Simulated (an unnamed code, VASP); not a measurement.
# RbCl: VASP beside the unnamed code

```
Rb Cl
1.0
     3.93597    0.00000    0.00000
     0.00000    3.93597    0.00000
     0.00000    0.00000    3.93597
Rb Cl
1 1
Cartesian
  0.0000 0.0000 0.0000
  1.9680 1.9680 1.9680
```

Measurements of this composition are mostly on another form, of space group No. 225.

Alike in both runs: task single point; functional PBEsol; k mesh 4 × 4 × 4; occupations gaussian, width 0.1 eV; no spin polarisation.

|  | VASP | unnamed code |
| --- | --- | --- |
| version | VASP 6.6.1 | unnamed code |
| potentials or method | VASP PAW PBE potentials, release 64 (Rb_sv, Cl) | scalar-relativistic, plane waves, PAW |
| plane-wave cutoff (eV) | 520 | 420 |
| valence electrons in the cell | 16 | 16 |

VASP gave:

```
gap on the k mesh at the Fermi level (eV) : 4.77
least direct gap on the mesh (eV)         : 4.87
pressure (GPa)                            : -0.6
```

Task: Estimate the unnamed code's values.

Result: gap on the k mesh at the Fermi level (eV): 4.77; least direct gap on the mesh (eV): 4.87; pressure (GPa): -0.7.

With one functional, cell and mesh, what is left measures potentials, basis and numerics.

Caveats: the PAW data sets were made with another functional, which shifts forces and pressure a little (VASP). A k mesh can miss the band edges.

How long it took:

|  | VASP | unnamed code |
| --- | --- | --- |
| wall time | not given | 0.69 s |
| run on | 1 core | 1 thread |
| processor | Intel Xeon 6975P-C (Granite Rapids) | Intel Xeon Platinum 8488C (Sapphire Rapids) |
| launch command | `mpirun -np 1 vasp_std > vasp.out` | `dft run input.yaml --threads 1 --pin off --max-ram 2560MiB --backend cpu --events-out ev --progress --plain --runs-dir out` |

Each run was timed once on a shared host, so it is rough. A run may also have computed things that aren't shown. The unnamed code was a development build.
